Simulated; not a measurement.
Compressing Sc6RuTe2: a fit and a missing row

Sc6RuTe2, P-62m, a = 7.767 Å, c = 3.832 Å. The structure is a Materials Project entry; whether it is the stable form wasn't checked. The program: PBE, PAW, 420 eV, Γ-centred 6×6×10 mesh on 9 atoms, Gaussian smearing 0.10 eV; no spin polarisation. Shape and atoms are relaxed at each volume; pressure is positive in compression.

```tsv
V (Å³/atom)	P (GPa)
19.575	?
20.242	8.27
20.910	5.05
21.577	2.31
22.244	-0.01
22.912	-1.98
23.579	-3.63
24.469	-5.43
```

Q: Take V0 = 22.244 Å³/atom, count pressures from its P0 = -0.01 GPa, fit the third-order Birch–Murnaghan form to the other rows, and predict the missing pressure.

A: With the Eulerian strain f = ½[(V0/V)^(2/3) − 1] and y = (P − P0)/[3f(1 + 2f)^(5/2)], the form is the line y = B0 + 1.5 B0 (B0′ − 4) f. Rows (f, y): 0.03245, 72.7; 0.02105, 72.3; 0.01025, 71.7; -0.00977, 70.6; -0.01906, 69.8; -0.03079, 68.8. Means f = 0.0006883, y = 70.983; Σ(Δf)² = 0.003005, ΣΔfΔy = 0.1843; the slope is their ratio. y = 70.94 + 61.33 f GPa, so B0 = 70.9 GPa and B0′ = 4 + 2 × (61.33)/(3 × 70.94) = 4.58. At V = 19.575, f = 0.04447, y = 73.67 and P = 12.15 GPa. The run gave 12.06 GPa, so the fit is 0.09 GPa too high, a small miss on the scale of the series.

Cost: 8 runs of about 36 core-minutes in all, on Arm Neoverse V2 (shared hosts).